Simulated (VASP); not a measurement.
# MgSi (P4/mmm) in VASP: notebook

The runs below take MgSi through single point, with PBE.

All numbers are computed with VASP 6.6.1; they aren't measurements. Logs are shortened: lines on timing, memory, paths and dates and some standing lists are left out, and cuts for length are marked.

**1. The crystal as given**

Symmetry: P4/mmm, No. 123, tetragonal system. Conventional cell: a = 2.908 Å, b = 2.908 Å, c = 4.103 Å, α = 90.00°, β = 90.00°, γ = 90.00°. Around Mg (site symmetry 4/mmm) lie 8 Si at 2.90 Å and 4 Mg at 2.91 Å. Si (site symmetry 4/mmm) is surrounded by 8 Mg at 2.90 Å and 4 Si at 2.91 Å.

The cell comes from a database or a generator and needn't be the stable form of this composition.

**2. Single point, PBE**

Input file INCAR:

```
SYSTEM = MgSi
PREC     = Accurate       ! precision mode
ENCUT    = 520            ! plane-wave cutoff, eV
EDIFF    = 1E-6           ! SCF threshold, eV
ISMEAR   = 1              ! smearing method
SIGMA    = 0.05           ! smearing width, eV
LREAL    = .False.        ! projectors in reciprocal space
LASPH    = .True.         ! aspherical terms in the spheres
NELM     = 80             ! most SCF steps
ALGO     = Normal         ! electronic algorithm
ISIF     = 2              ! what is computed and relaxed
LWAVE    = .False.        ! write WAVECAR
LCHARG   = .False.        ! write CHGCAR
GGA      = PE             ! functional
NBANDS   = 10             ! bands
```

Input file KPOINTS:

```
Automatic mesh
0
Gamma
  8 8 6
  0 0 0
```

Input file POSCAR:

```
MgSi
1.0
    2.9083940000      0.0000000000      0.0000000000
    0.0000000000      2.9083940000      0.0000000000
    0.0000000000      0.0000000000      4.1034270000
Mg Si
1 1
Direct
    0.0000000000      0.0000000000      0.0000000000
    0.5000000000      0.5000000000      0.5000000000
```

Potentials or basis: VASP PAW PBE potentials, release 64 (Mg, Si).

Launch:

```console
$ cat potpaw_PBE.64/Mg/POTCAR potpaw_PBE.64/Si/POTCAR > POTCAR
$ mpirun -np 1 vasp_std > vasp.out
```

OUTCAR:

```text
SYSTEM = MgSi
   PREC = Accurate
   ENCUT = 520
   EDIFF = 1E-6
   ISMEAR = 1
   LREAL = .False.
   LASPH = .True.
   NELM = 80
   ISIF = 2
   GGA = PE

 ion  position               nearest neighbor table
   1  0.000  0.000  0.000-   2 2.90   2 2.90   2 2.90   2 2.90   2 2.90   2 2.90   2 2.90   2 2.90

   2  0.500  0.500  0.500-   1 2.90   1 2.90   1 2.90   1 2.90   1 2.90   1 2.90   1 2.90   1 2.90

  LATTYP: Found a simple tetragonal cell.
 ALAT       =     2.9083940000
 C/A-ratio  =     1.4108910278

  Lattice vectors:

 A1 = (   2.9083940000,   0.0000000000,   0.0000000000)
 A2 = (   0.0000000000,   2.9083940000,   0.0000000000)
 A3 = (   0.0000000000,   0.0000000000,   4.1034270000)

Analysis of symmetry for initial positions (statically):
=====================================================================
 Subroutine PRICEL returns:
 Original cell was already a primitive cell.

 Routine SETGRP: Setting up the symmetry group for a
 simple tetragonal supercell.

 Subroutine GETGRP returns: Found 16 space group operations
 (whereof 16 operations were pure point group operations)
 out of a pool of 16 trial point group operations.

The static configuration has the point symmetry D_4h.

Analysis of symmetry for dynamics (positions and initial velocities):
=====================================================================
 Subroutine PRICEL returns:
 Original cell was already a primitive cell.

 Routine SETGRP: Setting up the symmetry group for a
 simple tetragonal supercell.

 Subroutine GETGRP returns: Found 16 space group operations
 (whereof 16 operations were pure point group operations)
 out of a pool of 16 trial point group operations.

The dynamic configuration has the point symmetry D_4h.

 Subroutine INISYM returns: Found 16 space group operations
 (whereof 16 operations are pure point group operations),
 and found     1 'primitive' translations

----------------------------------------------------------------------------------------

                                     Primitive cell

  volume of cell :      34.7099

  direct lattice vectors                    reciprocal lattice vectors
     2.908394000  0.000000000  0.000000000     0.343832369  0.000000000  0.000000000
     0.000000000  2.908394000  0.000000000     0.000000000  0.343832369  0.000000000
     0.000000000  0.000000000  4.103427000     0.000000000  0.000000000  0.243698743

  length of vectors
     2.908394000  2.908394000  4.103427000     0.343832369  0.343832369  0.243698743

  position of ions in fractional coordinates (direct lattice)
     0.000000000  0.000000000  0.000000000
     0.500000000  0.500000000  0.500000000

  ion indices of the primitive-cell ions
   primitive index   ion index
                 1           1
                 2           2

----------------------------------------------------------------------------------------

 KPOINTS: Automatic mesh

Automatic generation of k-mesh.
 Grid dimensions read from file:
 generate k-points for:    8    8    6

 Generating k-lattice:

  Cartesian coordinates                     Fractional coordinates (reciprocal lattice)
     0.042979046  0.000000000  0.000000000     0.125000000  0.000000000  0.000000000
     0.000000000  0.042979046  0.000000000     0.000000000  0.125000000  0.000000000
     0.000000000  0.000000000  0.040616457     0.000000000  0.000000000  0.166666667

  Length of vectors
     0.042979046  0.042979046  0.040616457

  Shift w.r.t. Gamma in fractional coordinates (k-lattice)
     0.000000000  0.000000000  0.000000000

 Subroutine IBZKPT returns following result:
 ===========================================

 Found     60 irreducible k-points:

 Following reciprocal coordinates:
            Coordinates               Weight
  0.000000  0.000000  0.000000      1.000000
  0.125000  0.000000  0.000000      4.000000
  0.250000  0.000000  0.000000      4.000000
  0.375000  0.000000  0.000000      4.000000
  0.500000  0.000000  0.000000      2.000000
  0.125000  0.125000  0.000000      4.000000
[... 16 lines left out ...]
  0.375000  0.125000  0.166667     16.000000
  0.500000  0.125000  0.166667      8.000000
 [... further k-points ...]
   k-points           NKPTS =     60   k-points in BZ     NKDIM =     60   number of bands    NBANDS=     10
   number of dos      NEDOS =    301   number of ions     NIONS =      2
   total plane-waves  NPLWV =  18432
   dimension x,y,z NGX =    24 NGY =   24 NGZ =   32
   dimension x,y,z NGXF=    48 NGYF=   48 NGZF=   64
   ions per type =               1   1
   NGX,Y,Z   is equivalent  to a cutoff of  13.72, 13.72, 12.96 a.u.
   NGXF,Y,Z  is equivalent  to a cutoff of  27.44, 27.44, 25.93 a.u.
 SYSTEM =  MgSi
   PREC   = accura    normal or accurate (medium, high low for compatibility)
   ISTART =      0    job   : 0-new  1-cont  2-samecut
   ICHARG =      2    charge: 1-file 2-atom 10-const
   ISPIN  =      1    spin polarized calculation?
   LNONCOLLINEAR =      F non collinear calculations
   LSORBIT =      F    spin-orbit coupling
   LASPH  =      T    aspherical Exc in radial PAW
   ENCUT  =  520.0 eV  38.22 Ry    6.18 a.u.   5.41  5.41  7.63*2*pi/ulx,y,z
   NELM   =     80;   NELMIN=  2; NELMDL= -5     # of ELM steps
   EDIFF  = 0.1E-05   stopping-criterion for ELM
   LREAL  =      F    real-space projection
   EDIFFG = 0.1E-04   stopping-criterion for IOM
   NSW    =      0    number of steps for IOM
   IBRION =     -1    ionic relax: 0-MD 1-quasi-New 2-CG
   NFREE  =      0    steps in history (QN), initial steepest desc. (CG)
   ISIF   =      2    stress and relaxation
   ISYM   =      2    0-nonsym 1-usesym 2-fastsym
   POTIM  = 0.5000    time-step for ionic-motion
   TEBEG  =    0.0;   TEEND  =   0.0 temperature during run
   PSTRESS=    0.0 pullay stress
   NELECT =       6.0000    total number of electrons
   NUPDOWN=      -1.0000    fix difference up-down
   EMIN   =  10.00;   EMAX   =-10.00  energy-range for DOS
   EFERMI =   0.00;   METHOD = LEGACY
   ISMEAR =     1;   SIGMA  =   0.05  broadening in eV -4-tet -1-fermi 0-gaus
   EFERMI_NEDOS =   21; number of points for ismear=-14 and -15
   IALGO  =     38    algorithm
   IMIX   =      4    mixing-type and parameters
     AMIX     =   0.40;   BMIX     =  1.00
     AMIX_MAG =   1.60;   BMIX_MAG =  1.00
  volume/ion in A,a.u.               =      17.35       117.12
  Fermi-wavevector in a.u.,A,eV,Ry     =   0.911957  1.723348 11.315488  0.831665
  Thomas-Fermi vector in A             =   2.036296
   LORBIT       =      0    0 simple, 1 ext, 2 COOP (PROOUT), +10 PAW based schemes
   GGA     = PE    functional components
   LHFCALC =     F    Hartree Fock is set to
   AEXX    =    0.0000 exact exchange contribution
   IVDW    =     0    specifies the selected vdW correction
   LEPSILON=     F    determine dielectric tensor
   LRPA    =     F    only Hartree local field effects (RPA)
 non-spin polarized calculation
 Methfessel and Paxton  Order N= 1 SIGMA  =   0.05
  energy-cutoff  :      520.00
  volume of cell :       34.71
 maximum number of plane-waves:       952
 NGX is ok and might be reduce to    24
   NGX = 11   NGY = 11   NGZ = 15

 number of electron       6.0000000 magnetization

 Free energy of the ion-electron system (eV)
  ---------------------------------------------------
  ext. energy  EPLUGINS =         0.00000000
  ---------------------------------------------------
  free energy    TOTEN  =        -6.76024957 eV

  energy without entropy =       -6.76022237  energy(sigma->0) =       -6.76024051

 E-fermi :   6.0811     XC(G=0):  -9.9019

 val. band max:        6.0201244379   @ k =   0.2500   0.2500   0.0000
 cond. band min:       6.0837998732   @ k =   0.3750   0.0000   0.5000
 fundamental gap:      0.0636754353
 Fermi energy:         6.0811142524

 k-point     1 :       0.0000    0.0000    0.0000
  band No.  band energies     occupation
      1      -5.0915      2.00000
      2       3.3156      2.00000
      3       5.1597      2.00000
      4      10.5271      0.00000
      5      10.5271      0.00000
      6      11.5903      0.00000
      7      14.5075      0.00000
      8      18.6243      0.00000
      9      18.6243      0.00000
     10      19.0595      0.00000

 k-point     2 :       0.1250    0.0000    0.0000
  band No.  band energies     occupation
      1      -4.8287      2.00000
      2       3.5473      2.00000
      3       5.4256      2.00000
      4       7.7261      0.00000
      5      10.7335      0.00000
      6      12.9955      0.00000
      7      15.9141      0.00000
      8      16.1610      0.00000
      9      17.5355      0.00000
     10      18.8748      0.00000

 k-point     3 :       0.2500    0.0000    0.0000
  band No.  band energies     occupation
      1      -4.0508      2.00000
      2       4.2274      2.00000
      3       4.5591      2.00000
      4       6.2312     -0.00019
      5      11.3274      0.00000
      6      12.8287      0.00000
      7      13.8626      0.00000
      8      14.4242      0.00000
      9      19.6106      0.00000
     10      19.8065      0.00000

 k-point     4 :       0.3750    0.0000    0.0000
  band No.  band energies     occupation
      1      -2.8181      2.00000
      2       1.8637      2.00000
      3       5.2617      2.00000
      4       7.4854      0.00000
      5      10.3065      0.00000
      6      11.8234      0.00000
      7      12.1747      0.00000
      8      15.2542      0.00000
      9      17.7223      0.00000
     10      19.5853      0.00000
[... 222 lines left out ...]
 k-point    22 :       0.2500    0.1250    0.1667
  band No.  band energies     occupation
      1      -3.6071      2.00000
      2       2.8527      2.00000
      3       4.9484      2.00000
      4       8.5024      0.00000
      5       8.9888      0.00000
      6      11.4026      0.00000
      7      14.9959      0.00000
      8      16.7967      0.00000
      9      17.0070      0.00000
     10      17.7248      0.00000

 k-point    23 :       0.3750    0.1250    0.1667
  band No.  band energies     occupation
      1      -2.3825      2.00000
      2       2.2795      2.00000
      3       3.9941      2.00000
      4       8.7209      0.00000
      5       9.7205      0.00000
      6      10.0226      0.00000
      7      14.0818      0.00000
      8      14.9455      0.00000
      9      16.5349      0.00000
     10      18.3504      0.00000

 k-point    24 :       0.5000    0.1250    0.1667
  band No.  band energies     occupation
      1      -1.3215      2.00000
      2       0.7295      2.00000
      3       4.8999      2.00000
      4       7.3884      0.00000
      5      10.5204      0.00000
      6      10.8126      0.00000
      7      12.8176      0.00000
      8      13.7989      0.00000
      9      17.1106      0.00000
     10      19.0592      0.00000

 [... further k-points ...]

------------------------ aborting loop because EDIFF is reached ----------------------------------------

  FORCE on cell =-STRESS in cart. coord.  units (eV):
  Direction    XX          YY          ZZ          XY          YZ          ZX
  --------------------------------------------------------------------------------------
  -------------------------------------------------------------------------------------
  Total        0.1911352      0.1911352     -0.6843713      0.0000000      0.0000000      0.0000000
  in kB        8.8226307      8.8226307    -31.5899668      0.0000000      0.0000000      0.0000000
  external PRESSURE =      -4.6482351 kB  Pullay stress =       0.0000000 kB

 VOLUME and BASIS-vectors are now :
 -----------------------------------------------------------------------------
  energy-cutoff  :      520.00
  volume of cell :       34.71
      direct lattice vectors                 reciprocal lattice vectors
     2.908394000  0.000000000  0.000000000     0.343832369  0.000000000  0.000000000
     0.000000000  2.908394000  0.000000000     0.000000000  0.343832369  0.000000000
     0.000000000  0.000000000  4.103427000     0.000000000  0.000000000  0.243698743

 POSITION                                       TOTAL-FORCE (eV/Angst)
 -----------------------------------------------------------------------------------
      0.00000      0.00000      0.00000         0.000000      0.000000      0.000000
      1.45420      1.45420      2.05171         0.000000      0.000000      0.000000
 -----------------------------------------------------------------------------------
    total drift:                               -0.000000     -0.000000     -0.000000

  FREE ENERGIE OF THE ION-ELECTRON SYSTEM (eV)
  ---------------------------------------------------
  free  energy   TOTEN  =        -6.7602495714 eV

  energy  without entropy=       -6.7602223738  energy(sigma->0) =       -6.76024051
```

Run time: 14 s. Hardware: 1 thread of Intel Xeon Platinum 8488C (Sapphire Rapids), shared host; peak memory 0.16 GiB.

Results:

```
Free energy            : -6.7602 eV
Pressure               : -0.5 GPa
Band gap on the k mesh : none (metal or under the smearing width)
```

Stress tensor (GPa, compression positive):
```
 0.88  0.00  0.00
 0.00  0.88  0.00
 0.00  0.00 -3.16
```

**3. Single point, PBE**

Input file INCAR:

```
SYSTEM = MgSi
PREC = Accurate
ENCUT = 520
EDIFF = 1E-7
ISMEAR = 1
SIGMA = 0.05
LREAL = .False.
LASPH = .True.
NELM = 60
ALGO = Fast
ISIF = 2
LWAVE = .False.
LCHARG = .True.
GGA = PE
LELF = .True.
LVHAR = .True.
NBANDS = 10
```

Input file KPOINTS:

```
regular mesh
0
Gamma
  8 8 6
  0 0 0
```

POSCAR is that of step 2.

Potentials or basis: VASP PAW PBE potentials, release 64 (Mg, Si).

Launch:

```console
$ cat potpaw_PBE.64/Mg/POTCAR potpaw_PBE.64/Si/POTCAR > POTCAR
$ mpirun -np 1 vasp_std > vasp.out
```

OUTCAR:

```text
SYSTEM = MgSi
   PREC = Accurate
   ENCUT = 520
   EDIFF = 1E-7
   ISMEAR = 1
   LREAL = .False.
   LASPH = .True.
   NELM = 60
   ISIF = 2
   GGA = PE

 ion  position               nearest neighbor table
   1  0.000  0.000  0.000-   2 2.90   2 2.90   2 2.90   2 2.90   2 2.90   2 2.90   2 2.90   2 2.90

   2  0.500  0.500  0.500-   1 2.90   1 2.90   1 2.90   1 2.90   1 2.90   1 2.90   1 2.90   1 2.90

  LATTYP: Found a simple tetragonal cell.
 ALAT       =     2.9083940000
 C/A-ratio  =     1.4108910278

  Lattice vectors:

[... 503 lines left out ...]

  FORCE on cell =-STRESS in cart. coord.  units (eV):
  Direction    XX          YY          ZZ          XY          YZ          ZX
  --------------------------------------------------------------------------------------
  -------------------------------------------------------------------------------------
  Total        0.1900990      0.1900990     -0.6863580      0.0000000      0.0000000     -0.0000000
  in kB        8.7748019      8.7748019    -31.6816699      0.0000000      0.0000000     -0.0000000
  external PRESSURE =      -4.7106887 kB  Pullay stress =       0.0000000 kB

 VOLUME and BASIS-vectors are now :
 -----------------------------------------------------------------------------
  energy-cutoff  :      520.00
  volume of cell :       34.71
      direct lattice vectors                 reciprocal lattice vectors
     2.908394000  0.000000000  0.000000000     0.343832369  0.000000000  0.000000000
     0.000000000  2.908394000  0.000000000     0.000000000  0.343832369  0.000000000
     0.000000000  0.000000000  4.103427000     0.000000000  0.000000000  0.243698743

 POSITION                                       TOTAL-FORCE (eV/Angst)
 -----------------------------------------------------------------------------------
      0.00000      0.00000      0.00000         0.000000      0.000000      0.000000
      1.45420      1.45420      2.05171         0.000000      0.000000      0.000000
 -----------------------------------------------------------------------------------
    total drift:                               -0.000000     -0.000000     -0.000000

  FREE ENERGIE OF THE ION-ELECTRON SYSTEM (eV)
  ---------------------------------------------------
  free  energy   TOTEN  =        -6.7602495317 eV

  energy  without entropy=       -6.7602219054  energy(sigma->0) =       -6.76024032
```

OSZICAR:

```text
N       E                     dE             d eps       ncg     rms          rms(c)
DAV:   1     0.368366206381E+01    0.36837E+01   -0.25854E+03  1240   0.471E+02
DAV:   2    -0.658677877157E+01   -0.10270E+02   -0.98799E+01  1544   0.587E+01
DAV:   3    -0.688463493020E+01   -0.29786E+00   -0.29417E+00  1494   0.853E+00
DAV:   4    -0.688614476702E+01   -0.15098E-02   -0.15098E-02  1480   0.702E-01
DAV:   5    -0.688615378379E+01   -0.90168E-05   -0.90157E-05  1468   0.511E-02    0.239E+00
RMM:   6    -0.679371891603E+01    0.92435E-01   -0.29081E-02  1209   0.639E-01    0.144E+00
RMM:   7    -0.676223689787E+01    0.31482E-01   -0.32076E-02  1277   0.729E-01    0.278E-01
RMM:   8    -0.676046554750E+01    0.17714E-02   -0.40447E-03  1258   0.325E-01    0.880E-02
RMM:   9    -0.676025534745E+01    0.21020E-03   -0.77924E-04  1350   0.146E-01    0.776E-02
RMM:  10    -0.676024981489E+01    0.55326E-05   -0.10071E-04  1356   0.618E-02    0.403E-02
RMM:  11    -0.676024908524E+01    0.72965E-06   -0.21681E-05  1402   0.296E-02    0.132E-02
RMM:  12    -0.676024948406E+01   -0.39882E-06   -0.38561E-06  1422   0.123E-02    0.942E-03
RMM:  13    -0.676024949178E+01   -0.77208E-08   -0.11222E-06  1398   0.598E-03    0.142E-03
RMM:  14    -0.676024953167E+01   -0.39891E-07   -0.19223E-07  1098   0.269E-03
   1 F= -.67602495E+01 E0= -.67602403E+01  d E =-.276263E-04
```

It took 9.9 s on 1 thread of Intel Xeon Platinum 8488C (Sapphire Rapids), shared host; peak memory 0.15 GiB.

Results:

| Quantity | Value |
| --- | --- |
| Free energy | -6.7602 eV |
| Pressure | -0.5 GPa |
| Band gap on the k mesh | none (metal or under the smearing width) |

Stress tensor (GPa, compression positive):
```
 0.88  0.00  0.00
 0.00  0.88  0.00
 0.00  0.00 -3.17
```

**4. Single point, PBE**

Input file INCAR:

```
PREC = Accurate
ENCUT = 520
EDIFF = 1E-7
ISMEAR = 1
SIGMA = 0.05
LREAL = F
LASPH = T
NELM = 80
ALGO = Normal
ISIF = 2
LWAVE = F
LCHARG = F
GGA = PE
NBANDS = 10
```

Input file KPOINTS:

```
regular mesh
0
Gamma
  8 8 6
```

POSCAR is that of step 3.

Launch:

```console
$ cat potpaw_PBE.64/Mg/POTCAR potpaw_PBE.64/Si/POTCAR > POTCAR
$ mpirun -np 1 vasp_std > vasp.out
```

Wall time 8 s (1 thread of Intel Xeon Platinum 8488C (Sapphire Rapids), shared host); peak memory 0.16 GiB.

The run converged. Its results:

```
Free energy            : -6.7602 eV
Pressure               : -0.5 GPa
Band gap on the k mesh : none (metal or under the smearing width)
```

Stress tensor (GPa, compression positive):
```
 0.88  0.00  0.00
 0.00  0.88  0.00
 0.00  0.00 -3.16
```

Levels at points of the mesh, in eV from the Fermi level:
```
           k point  band 1  band 2  band 3  band 4  band 5  band 6  band 7  band 8
(0.00, 0.00, 0.00)  -11.17   -2.77   -0.92    4.45    4.45    5.51    8.43   12.54
(0.50, 0.00, 0.00)   -7.83   -5.78   -0.06    2.56    2.97    4.17    6.62   10.21
(0.50, 0.50, 0.00)   -4.33   -2.99   -2.99    0.51    2.79    5.62    5.62    6.33
(0.00, 0.00, 0.50)  -10.15   -7.06    4.94    4.94    6.87    7.65    8.53    8.77
(0.50, 0.00, 0.50)   -6.94   -4.80   -3.76   -1.52    7.21    9.91   10.48   11.17
(0.50, 0.50, 0.50)   -3.32   -2.21   -2.21   -0.58    1.26    1.26    1.44    5.24
```
